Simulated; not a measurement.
ZrN: convergence with smearing width

ZrN:

```
CELL_PARAMETERS angstrom
0.00000 2.30000 2.30000
2.30000 0.00000 2.30000
2.30000 2.30000 0.00000
ATOMIC_POSITIONS crystal
Zr 0.50224 0.50008 0.50138
N 0.00366 0.98784 0.00321
```

The cell isn't the ideal one: atoms moved at random, drawn with an rms of 0.02 Å.

- Program: an electronic-structure code
- Task: convergence study
- Functional: LDA
- Potentials or basis: all-electron LAPW, scalar-relativistic
- Cutoff: 285 eV (chosen from the basis error)
- Basis error allowed: 0.001 eV/atom
- k mesh: 6 × 6 × 6
- Occupations: fermi-dirac, width 0.3 eV
- Spin: no spin polarisation

These are the settings of the first run; the series varies smearing width, with any setting tied to it.

Hardware: 1 thread of Arm Neoverse V2, with other jobs on the host.

```
smearing width  energy less the tightest run, at zero smearing (meV/atom)  pressure (GPa)  largest force (eV/Å)  SCF cycles  CPU time (s)  peak memory (GiB)
        0.3 eV                                                       4.80          -11.89                 0.334           9            35                0.4
        0.2 eV                                                       1.95          -12.35                 0.344           9            28               0.35
       0.15 eV                                                       0.53          -12.51                 0.348           9            26               0.34
        0.1 eV                                                      -0.22          -12.60                 0.347          10            28               0.34
       0.05 eV                                                      -0.14          -12.63                 0.334           9            25               0.34
      0.025 eV                                                      -0.10          -12.64                 0.325           7            22               0.34
       0.01 eV                                                       0.00          -12.64                 0.319           9            26               0.34
```

Against the tightest run, the energy stays within 1 meV/atom from 0.15 eV on; the pressure stays within 0.1 GPa from 0.1 eV on. Not settled before the last step: the largest force (to 0.005 eV/Å). Narrower smearing needs a denser k mesh, so at a fixed mesh the narrowest width isn't the most accurate. The tightest run that finished is the yardstick and may itself not be fully converged.

Caveat, for the tightest run too: the k mesh is coarse (spacing up to 0.39 Å⁻¹), so the values aren't converged; the k mesh is thin for a metal, which can move the energy by tens of meV per atom.
